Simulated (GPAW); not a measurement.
Set up this calculation in GPAW 26.7.0, as an ASE script.

| Property | Result |
| --- | --- |
| Task | relaxation of cell and atoms |
| Functional | PBEsol |
| Potentials or basis | PAW data sets generated in the run's folder for this functional |
| Cutoff | 600 eV |
| Basis | pw |
| k mesh | 7 × 7 × 7 |
| Occupations | fermi-dirac, width 0.05 eV |
| Spin | no spin polarisation |
| Maxiter | 150 |
| Optimizer | BFGS |
| Fmax | 0.02 eV/Å |
| Max steps | 60 |
| Convergence | density=1e-05 forces=0.0001 |

The system is TaTi3.

```
Ta Ti
1.0
     0.00000    3.26653    3.26653
     3.26653    0.00000    3.26653
     3.26653    3.26653    0.00000
Ta Ti
1 3
Cartesian
  0.0000 0.0000 0.0000
  3.2665 3.2665 3.2665
  4.8998 4.8998 4.8998
  1.6333 1.6333 1.6333
```

The cell comes from a database or a generator and needn't be the stable form of this composition.

One way to write it, as run:

run.py

```python
from ase import Atoms
from ase.filters import FrechetCellFilter
from ase.io import write
from ase.optimize import BFGS
from gpaw import GPAW, PW, setup_paths

setup_paths.insert(0, '.')

atoms = Atoms(['Ta', 'Ti', 'Ti', 'Ti'],
              cell=[[0.0, 3.266528, 3.266528],
                    [3.266528, 0.0, 3.266528],
                    [3.266528, 3.266528, 0.0]],
              scaled_positions=[[0.0, 0.0, 0.0],
                                [0.5, 0.5, 0.5],
                                [0.75, 0.75, 0.75],
                                [0.25, 0.25, 0.25]],
              pbc=True)

calc = GPAW(mode=PW(600),
            xc='PBEsol',
            kpts={'size': (7, 7, 7), 'gamma': True},
            occupations={'name': 'fermi-dirac', 'width': 0.05},
            nbands=45,
            convergence={'density': 1e-05, 'forces': 0.0001},
            maxiter=150,
            txt='gpaw.txt')
atoms.calc = calc
opt = BFGS(FrechetCellFilter(atoms), trajectory='relax.traj', logfile='-')
done = opt.run(fmax=0.02, steps=60)
calc.write('gs.gpw')
write('result.traj', atoms)
print('Converged:', done)
print('Cell:', atoms.cell.cellpar().round(4))
print('Volume:', round(atoms.get_volume(), 4))
print(atoms.get_scaled_positions().round(5))
```

Potentials or basis: PAW data sets generated in the run's folder for this functional, pw.

The run is started by

```sh
$ gpaw-setup -f PBEsol Ta Ti
$ OMP_NUM_THREADS=1 python run.py
```

It gave:

| Item | Value |
| --- | --- |
| Relaxed volume | 16.70 Å³/atom |
| Relaxed cell | a = 4.554 Å, b = 4.554 Å, c = 4.554 Å, α = 60.00°, β = 60.00°, γ = 60.00° |
| Space group after relaxing (to 0.05 Å) | Fm-3m (No. 225) |
| Energy gained by relaxing | 9.1 meV/atom |
| Ionic steps | 3 |
| Pressure after relaxing | 0.1 GPa |
| Band gap on the k mesh | none (metal or under the smearing width) |

Caveat: the real-space grid changes only in steps as the cell moves.

Run time: 2.6 min on 1 thread of Arm Neoverse V2, on a shared host, peak memory 0.26 GiB.
